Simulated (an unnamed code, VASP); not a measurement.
TiS2: VASP beside the unnamed code

INCAR

```
SYSTEM = TiS2
ALGO = Normal ; EDIFF = 1E-7
ENCUT = 520 ; GGA = PE
ISIF = 2 ; ISMEAR = -1
LASPH = .TRUE. ; LCHARG = .TRUE.
LELF = .TRUE. ; LREAL = .FALSE.
LVHAR = .TRUE. ; LWAVE = .FALSE.
NBANDS = 33 ; NELM = 60
PREC = Accurate ; SIGMA = 0.05
```

KPOINTS

```
k-points
0
G
  9 9 2
  0 0 0
```

Contents of POSCAR:

```
TiS2
1.0
    3.3481521352      0.0000000000      0.0000000000
   -1.6740760676      2.8995848048      0.0000000000
    0.0000000000      0.0000000000     12.9590200000
Ti S
2 4
Direct
    0.3333333333      0.6666666667      0.2500000000
    0.6666666667      0.3333333333      0.7500000000
    0.6666666667      0.3333333333      0.1338440000
    0.3333333333      0.6666666667      0.8661560000
    0.3333333333      0.6666666667      0.6338440000
    0.6666666667      0.3333333333      0.3661560000
```

input.yaml

```yaml
crystal:
  lattice:
    - [3.3481521352, 0.0, 0.0]
    - [-1.6740760676, 2.8995848048, 0.0]
    - [0.0, 0.0, 12.95902]
  atoms:
    - { symbol: Ti, position: [0.3333333333, 0.6666666667, 0.25] }
    - { symbol: Ti, position: [0.6666666667, 0.3333333333, 0.75] }
    - { symbol: S, position: [0.6666666667, 0.3333333333, 0.133844] }
    - { symbol: S, position: [0.3333333333, 0.6666666667, 0.866156] }
    - { symbol: S, position: [0.3333333333, 0.6666666667, 0.633844] }
    - { symbol: S, position: [0.6666666667, 0.3333333333, 0.366156] }
hamiltonian:
  xc: pbe
  pseudopotentials: { kind: paw }
kpoints:
  mp_grid: { grid: [9, 9, 2] }
scf:
  occupations: { method: fermi_dirac, width: 0.05 }
output:
  forces: true
  stress: true
  eigenvalues: true
  write_density: true
  write_potential: true
  elf: true
  volumetric_format: npy
```

Measurements of this composition are mostly on another form, of space group No. 164.

Alike in both runs: task single point; functional PBE; k mesh 9 × 9 × 2; occupations fermi-dirac, width 0.05 eV; no spin polarisation.

```csv
,VASP,unnamed code
version,VASP 6.6.1,unnamed code
potentials or method,"VASP PAW PBE potentials, release 64 (Ti_sv, S)",unnamed-code PAW
plane-wave cutoff (eV),520,420
valence electrons in the cell,48,48
```

```csv
,VASP,unnamed code,unnamed code less VASP
gap on the k mesh at the Fermi level (eV),0.24,0.23,-0.007
least direct gap on the mesh (eV),0.80,0.80,-0.009
pressure (GPa),0.0,0.0,+0.05
largest component of the traceless stress (GPa),0.29,0.28,-0.010
rms of the force components (eV/Å),0.008,0.008,-0.0002
```

Atom by atom the forces differ by 0.000 eV/Å (rms over components).

Caveats: this functional lacks dispersion, which binds the layers, so the pressure and a relaxed spacing across them are unreliable; an odd mesh through Γ misses points on the zone boundary, where band edges often lie (VASP); odd divisions of the mesh miss points on the zone boundary, where band edges often lie, so the gap on the mesh can be too wide (unnamed code). A hybrid or GW would open this gap; PBE tends to underestimate it.

Cost of the runs:

- unnamed code: 3.2 s of wall time on 2 threads of an AMD EPYC 7B13 (Zen 3), started by `dft run input.yaml --threads 2 --pin off --max-ram 5120MiB --backend cpu --events-out ev --progress --plain --runs-dir out`.

Each run was timed once on a host shared with other jobs, which can slow it. A time includes anything else that the run computed. The unnamed code was a development build.
